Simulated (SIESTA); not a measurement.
TiSe:

```
Se Ti
1.0
     3.55900    0.00000    0.00000
    -1.77950    3.08218    0.00000
     0.00000    0.00000    6.22000
Se Ti
2 2
Direct
  0.66667 0.33333 0.75000
  0.33333 0.66667 0.25000
  0.00000 0.00000 0.50000
  0.00000 0.00000 0.00000
```

Base run:

| Quantity | Value |
| --- | --- |
| Program | SIESTA 5.4.2 |
| Functional | PBE |
| Potentials or basis | PseudoDojo 0.4 standard (PBE files) |
| Basis | DZP (energy shift 0.003 Ry; two zetas on semicore shells) |
| Grid cutoff | 800 Ry |
| Energy shift | 0.003 Ry |
| k mesh | 9 × 9 × 5 |
| Occupations | fermi-dirac, width 0.05 eV |
| Spin | no spin polarisation |
| Hubbard terms | Ti d U = 4 eV |

Its results: band gap on the k mesh none (metal or under the smearing width); pressure 14.5 GPa.

**Question.** The run is repeated on the same cell with these changes: hubbard terms from Ti d U = 4 eV to Ti d U = 2 eV. What comes out?

**Answer.** Band gap on the k mesh none (metal or under the smearing width); pressure 10.8 GPa.

Caveats: the basis of atomic orbitals isn't converged, which shifts pressures, moduli and gaps; U without spin polarisation on a metal has little footing.

Timing: of two timed runs behind this (PBE+U band structure; inputs of 4 atoms), the shorter needed 5.5 min of wall time and the longer 12 min, on one thread of Arm Neoverse V2. Launch command: `siesta TiSe.fdf > TiSe.out 2>&1`. The hosts were shared with other jobs, which can slow a run.
